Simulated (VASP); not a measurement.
SbPd:

```
CELL_PARAMETERS angstrom
4.07530 0.00000 0.00000
-2.03765 3.52931 0.00000
0.00000 0.00000 5.59100
ATOMIC_POSITIONS crystal
Sb 0.33333 0.66667 0.25000
Sb 0.66667 0.33333 0.75000
Pd 0.00000 0.00000 0.00000
Pd 0.00000 0.00000 0.50000
```

```yaml
Program: VASP 6.6.1
Task: relaxation of cell and atoms
Functional: LDA
Potentials_or_basis: VASP PAW LDA potentials, release 64 (Sb, Pd)
Cutoff: 600 eV
k_mesh: 12 × 12 × 7
Occupations: methfessel-paxton, width 0.1 eV
Spin: no spin polarisation
```

At the start: pressure -2.3 GPa; volume 20.10 Å³/atom.

Problem. How do energy, volume and symmetry change on relaxing?

Solution. Over 6 steps the energy falls by 2.8 meV/atom and the volume is 19.73 Å³/atom (-1.9 %); space group P6_3/mmc (No. 194, to 0.05 Å).

Step by step:
```tsv
step	energy change (eV)	largest force (eV/Å)	pressure (GPa)	volume (Å³)
1	0.0000	0.0000	-2.34	80.42
2	0.0082	0.0000	3.36	77.04
3	-0.0112	0.0000	-0.03	78.94
4	-0.0112	0.0000	0.02	78.91
5	-0.0113	0.0000	0.03	78.91
6	-0.0114	0.0000	0.03	78.91
```

Final structure:
```xyz
4
Lattice="4.0559 0.0000 0.0000 -2.0279 3.5125 0.0000 0.0000 0.0000 5.5390" Properties=species:S:1:pos:R:3 pbc="T T T"
Sb    0.0000    2.3417    1.3848
Sb    2.0279    1.1708    4.1543
Pd    0.0000    0.0000    0.0000
Pd    4.0559    0.0000    2.7695
```

Cost: the LDA cell relaxation behind this (4 atoms in its input) took 7.5 min on one MPI rank of Intel Xeon Platinum 8375C (Ice Lake). Launch command: `mpirun -np 1 vasp_std > vasp.out`. The host was shared with other jobs, which can slow a run.
